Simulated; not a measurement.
Input of a run:

input.yaml

```yaml
crystal:
  lattice:
    - [3.3992882054, 0.0, 0.0]
    - [-1.6996441027, 2.9438699407, 0.0]
    - [0.0, 0.0, 5.551613]
  atoms:
    - { symbol: In, position: [-0.008405, -0.003009, 0.995534] }
    - { symbol: Ga, position: [0.666117, 0.315753, 0.491208] }
    - { symbol: "N", position: [0.01377, 0.011188, 0.599576] }
    - { symbol: "N", position: [0.670983, 0.339961, 0.14601] }
kpoints:
  mp_grid: { grid: [9, 9, 5] }
scf:
  occupations: { method: fermi_dirac, width: 0.05 }
hamiltonian:
  xc: pbesol
  pseudopotentials: { kind: all_electron, lapw: { basis_error: 0.001 } }
output:
  forces: true
  stress: true
  eigenvalues: true
  populations: true
```

Potentials or basis: all-electron LAPW, scalar-relativistic.

Command:

```console
$ dft run input.yaml --threads 2 --pin off --max-ram 8192MiB --backend cpu --events-out ev --progress --plain --runs-dir out
```

(1) Predict the pressure.

(2) Predict the largest force.

(3) What does it give for the band gap on the k mesh?

(4) Estimate the Loewdin charges.

## Answers

(1) -4.9 GPa.

(2) 0.589 eV/Å.

(3) 0.18 eV, direct.

(4) In +0.84; Ga +0.74; N -0.72, -0.79 e.

Caveat: spin-orbit coupling is left out, which moves the levels of the heavy elements.

Time and hardware: the PBEsol single point behind this (4 atoms in its input) took 3.3 min on 2 threads of Arm Neoverse V2, with a peak memory of 1.5 GiB. The host was shared, so the time is rough. The program was a development build.
